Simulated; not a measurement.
The system is TePt.

```xyz
4
Lattice="1.9816 1.1441 6.6610 -1.9816 1.1441 6.6610 0.0000 -2.2881 6.6610" Properties=species:S:1:pos:R:3 pbc="T T T"
Pt    0.0000    0.0000    2.5911
Pt    0.0000    0.0000   17.3920
Te    0.0000    0.0000    8.0332
Te    0.0000    0.0000   11.9499
```

Base run:

* Program: an electronic-structure code
* Functional: PBE
* Potentials or basis: built-in PAW
* Cutoff: 420 eV (not typed: the program's choice for these potentials)
* k mesh: 8 × 8 × 8
* Occupations: gaussian, width 0.1 eV
* Spin: no spin polarisation

Its results: band gap on the k mesh none (metal or under the smearing width); pressure 5.0 GPa; largest force 0.380 eV/Å.

Task: The run is repeated on the same cell with these changes: occupations from gaussian, width 0.1 eV to fermi-dirac, width 0.1 eV; dispersion from none to D3(BJ). What comes out?

Result: Band gap on the k mesh none (metal or under the smearing width); pressure 0.9 GPa; largest force 0.393 eV/Å.

Caveats: pairwise dispersion overbinds metals, which lowers pressure and volume (some runs).

Time and hardware: two timed runs behind this (inputs of 4 atoms) took 4.4 s of wall time each, on 2 threads of Intel Xeon 6975P-C (Granite Rapids). Of these: PBE single point, 4.4 s. The hosts were shared with other jobs. The program was a development build.
